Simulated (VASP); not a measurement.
# SnS2 (P6_3mc) in VASP: reference runs, part 2 of 2

VASP 6.6.1.

**4. Equation of state, PBEsol, 23.10 Å³/atom (volume scaled by 0.96)**

INCAR reads:

```
PREC     = Accurate       # precision mode
ENCUT    = 520            # plane-wave cutoff, eV
EDIFF    = 1E-7           # SCF threshold, eV
ISMEAR   = -1             # smearing method
SIGMA    = 0.05           # smearing width, eV
LREAL    = F              # projectors in reciprocal space
LASPH    = T              # aspherical terms in the spheres
NELM     = 80             # most SCF steps
ALGO     = Normal         # electronic algorithm
ISIF     = 2              # what is computed and relaxed
LWAVE    = F              # write WAVECAR
LCHARG   = F              # write CHGCAR
GGA      = PS             # functional
NBANDS   = 35             # bands
KPAR     = 2
```

KPOINTS reads:

```
Automatic mesh
0
Gamma
  8 8 3
```

POSCAR reads:

```
SnS2
1.0
    3.6261671840      0.0000000000      0.0000000000
   -1.8130835920      3.1403528997      0.0000000000
    0.0000000000      0.0000000000     12.1721856285
Sn S
2 4
Direct
    0.6666666667      0.3333333333      0.1250100700
    0.3333333333      0.6666666667      0.6250100700
    0.0000000000      0.0000000000      0.5065878100
    0.0000000000      0.0000000000      0.0065878100
    0.3333333333      0.6666666667      0.2434041200
    0.6666666667      0.3333333333      0.7434041200
```

Command:

```console
$ cat potpaw_PBE.64/Sn_d/POTCAR potpaw_PBE.64/S/POTCAR > POTCAR
$ mpirun -np 2 vasp_std > vasp.out
```

Run time: 87 s. Hardware: 2 MPI ranks of AMD EPYC 7R43 (Zen 3), shared host; peak memory 0.25 GiB.

It converged, with:

```yaml
Free_energy: -28.4969 eV
Pressure: 2.7 GPa
Largest_force: 0.471 eV/Å
Band_gap_on_the_k_mesh: 1.41 eV, indirect (least direct gap 1.62 eV)
```

Caveat: the PAW data sets were made with another functional, which shifts forces and pressure a little; spin-orbit coupling is left out, which moves the levels of the heavy elements; an odd mesh through Γ misses points on the zone boundary, where band edges often lie; this functional lacks dispersion, which binds the layers, so the pressure and a relaxed spacing across them are unreliable.

**5. Equation of state, PBEsol, 23.58 Å³/atom (volume scaled by 0.98)**

INCAR is that of step 4.

KPOINTS is that of step 4.

Edit POSCAR of step 4 so:

```diff
@@ -2,5 +2,5 @@
 1.0
-    3.6261671840      0.0000000000      0.0000000000
-   -1.8130835920      3.1403528997      0.0000000000
-    0.0000000000      0.0000000000     12.1721856285
+    3.6511760239      0.0000000000      0.0000000000
+   -1.8255880119      3.1620111903      0.0000000000
+    0.0000000000      0.0000000000     12.2561343891
 Sn S
```

Command:

```console
$ cat potpaw_PBE.64/Sn_d/POTCAR potpaw_PBE.64/S/POTCAR > POTCAR
$ mpirun -np 2 vasp_std > vasp.out
```

Wall time 84 s (2 MPI ranks of AMD EPYC 7R43 (Zen 3), shared host); peak memory 0.25 GiB.

The run converged. Its results:

```yaml
Free_energy: -28.5298 eV
Pressure: 0.9 GPa
Largest_force: 0.250 eV/Å
Band_gap_on_the_k_mesh: 1.37 eV, indirect (least direct gap 1.58 eV)
```

Caveat: the PAW data sets were made with another functional, which shifts forces and pressure a little; spin-orbit coupling is left out, which moves the levels of the heavy elements; an odd mesh through Γ misses points on the zone boundary, where band edges often lie; this functional lacks dispersion, which binds the layers, so the pressure and a relaxed spacing across them are unreliable.

**6. Equation of state, PBEsol, 24.55 Å³/atom (volume scaled by 1.02)**

INCAR is that of step 5.

KPOINTS is that of step 5.

Edit POSCAR of step 5 so:

```diff
@@ -2,5 +2,5 @@
 1.0
-    3.6511760239      0.0000000000      0.0000000000
-   -1.8255880119      3.1620111903      0.0000000000
-    0.0000000000      0.0000000000     12.2561343891
+    3.7001909468      0.0000000000      0.0000000000
+   -1.8500954733      3.2044593587      0.0000000000
+    0.0000000000      0.0000000000     12.4206658930
 Sn S
```

Potentials or basis: VASP PAW PBE potentials, release 64 (Sn_d, S).

Command:

```console
$ cat potpaw_PBE.64/Sn_d/POTCAR potpaw_PBE.64/S/POTCAR > POTCAR
$ mpirun -np 2 vasp_std > vasp.out
```

Wall time 94 s (2 MPI ranks of AMD EPYC 7R43 (Zen 3), shared host); peak memory 0.26 GiB.

Results (log left out):

- Free energy: -28.5100 eV
- Pressure: -2.0 GPa
- Largest force: 0.140 eV/Å
- Band gap on the k mesh: 1.29 eV, indirect (least direct gap 1.51 eV)

Caveat: the PAW data sets were made with another functional, which shifts forces and pressure a little; spin-orbit coupling is left out, which moves the levels of the heavy elements; an odd mesh through Γ misses points on the zone boundary, where band edges often lie; this functional lacks dispersion, which binds the layers, so the pressure and a relaxed spacing across them are unreliable.

**7. Equation of state, PBEsol, 25.03 Å³/atom (volume scaled by 1.04)**

INCAR is that of step 6.

KPOINTS is that of step 6.

Edit POSCAR of step 6 so:

```diff
@@ -2,5 +2,5 @@
 1.0
-    3.7001909468      0.0000000000      0.0000000000
-   -1.8500954733      3.2044593587      0.0000000000
-    0.0000000000      0.0000000000     12.4206658930
+    3.7242188340      0.0000000000      0.0000000000
+   -1.8621094169      3.2252681194      0.0000000000
+    0.0000000000      0.0000000000     12.5013218276
 Sn S
```

Command:

```console
$ cat potpaw_PBE.64/Sn_d/POTCAR potpaw_PBE.64/S/POTCAR > POTCAR
$ mpirun -np 2 vasp_std > vasp.out
```

It took 95 s on 2 MPI ranks of AMD EPYC 7R43 (Zen 3), shared host; peak memory 0.26 GiB.

It converged, with:

```
Free energy            : -28.4634 eV
Pressure               : -3.2 GPa
Largest force          : 0.311 eV/Å
Band gap on the k mesh : 1.25 eV, indirect (least direct gap 1.47 eV)
```

Caveat: the PAW data sets were made with another functional, which shifts forces and pressure a little; spin-orbit coupling is left out, which moves the levels of the heavy elements; an odd mesh through Γ misses points on the zone boundary, where band edges often lie; this functional lacks dispersion, which binds the layers, so the pressure and a relaxed spacing across them are unreliable.

**8. Equation of state, PBEsol, 25.51 Å³/atom (volume scaled by 1.06)**

INCAR is that of step 7.

KPOINTS is that of step 7.

Edit POSCAR of step 7 so:

```diff
@@ -2,5 +2,5 @@
 1.0
-    3.7242188340      0.0000000000      0.0000000000
-   -1.8621094169      3.2252681194      0.0000000000
-    0.0000000000      0.0000000000     12.5013218276
+    3.7479406126      0.0000000000      0.0000000000
+   -1.8739703063      3.2458117824      0.0000000000
+    0.0000000000      0.0000000000     12.5809502282
 Sn S
```

Potentials or basis: VASP PAW PBE potentials, release 64 (Sn_d, S).

Command:

```console
$ cat potpaw_PBE.64/Sn_d/POTCAR potpaw_PBE.64/S/POTCAR > POTCAR
$ mpirun -np 2 vasp_std > vasp.out
```

OUTCAR:

```text
PREC = Accurate
   ENCUT = 520
   EDIFF = 1E-7
   ISMEAR = -1
   LREAL = F
   LASPH = T
   NELM = 80
   ISIF = 2
   GGA = PS

 Found     20 irreducible k-points:

 Following reciprocal coordinates:
            Coordinates               Weight
  0.000000  0.000000  0.000000      1.000000
  0.125000  0.000000  0.000000      6.000000
  0.250000  0.000000  0.000000      6.000000
  0.375000 -0.000000  0.000000      6.000000
[... 311 lines left out ...]
  -------------------------------------------------------------------------------------
  Total       -4.6098227     -4.6098227     -3.1956849      0.0000000      0.0000000      0.0000000
  in kB      -48.2575566    -48.2575566    -33.4537690      0.0000000      0.0000000      0.0000000
  external PRESSURE =     -43.3229607 kB  Pullay stress =       0.0000000 kB

 VOLUME and BASIS-vectors are now :
 -----------------------------------------------------------------------------
  energy-cutoff  :      520.00
  volume of cell :      153.05
      direct lattice vectors                 reciprocal lattice vectors
     3.747940613  0.000000000  0.000000000     0.266813192  0.154044668  0.000000000
    -1.873970306  3.245811782  0.000000000     0.000000000  0.308089337  0.000000000
     0.000000000  0.000000000 12.580950228     0.000000000  0.000000000  0.079485252

 POSITION                                       TOTAL-FORCE (eV/Angst)
 -----------------------------------------------------------------------------------
      1.87397      1.08194      1.57275         0.000000     -0.000000      0.000698
     -0.00000      2.16387      7.86322        -0.000000      0.000000      0.000698
      0.00000      0.00000      6.37336         0.000000     -0.000000      0.468380
      0.00000      0.00000      0.08288        -0.000000      0.000000      0.468380
     -0.00000      2.16387      3.06226         0.000000      0.000000     -0.469077
      1.87397      1.08194      9.35273        -0.000000      0.000000     -0.469077
 -----------------------------------------------------------------------------------
    total drift:                                0.000000      0.000000      0.000390

  FREE ENERGIE OF THE ION-ELECTRON SYSTEM (eV)
  ---------------------------------------------------
  free  energy   TOTEN  =       -28.3958999415 eV

  energy  without entropy=      -28.3958991268  energy(sigma->0) =      -28.39589953
```

It took 80 s on 2 MPI ranks of AMD EPYC 7R43 (Zen 3), shared host; peak memory 0.26 GiB.

Results:

| Quantity | Value |
| --- | --- |
| Free energy | -28.3959 eV |
| Pressure | -4.3 GPa |
| Largest force | 0.469 eV/Å |
| Band gap on the k mesh | 1.22 eV, indirect (least direct gap 1.43 eV) |

Caveat: the PAW data sets were made with another functional, which shifts forces and pressure a little; spin-orbit coupling is left out, which moves the levels of the heavy elements; an odd mesh through Γ misses points on the zone boundary, where band edges often lie; this functional lacks dispersion, which binds the layers, so the pressure and a relaxed spacing across them are unreliable.

**9. Equation of state, PBEsol**

Potentials or basis: VASP PAW PBE potentials, release 64 (Sn_d, S).

No new run: the results of the series are fitted here.

Results:

* Equilibrium volume: 23.88 Å³/atom
* Bulk modulus at fixed shape and positions: 76 GPa
* Pressure derivative of the bulk modulus: 4.8

Energy against volume, from the lowest point:
```tsv
volume (Å³/atom)	energy (meV/atom)
22.620	17.05
23.102	6.03
23.583	0.54
24.064	0.00
24.546	3.85
25.027	11.62
25.508	22.86
```

Caveat: the cell was scaled at fixed shape and fractional positions, which overstates the stiffness of a crystal with free parameters, most of all of layers and chains; the PAW data sets were made with another functional, which shifts forces and pressure a little; this functional lacks dispersion, which binds the layers, so the pressure and a relaxed spacing across them are unreliable.
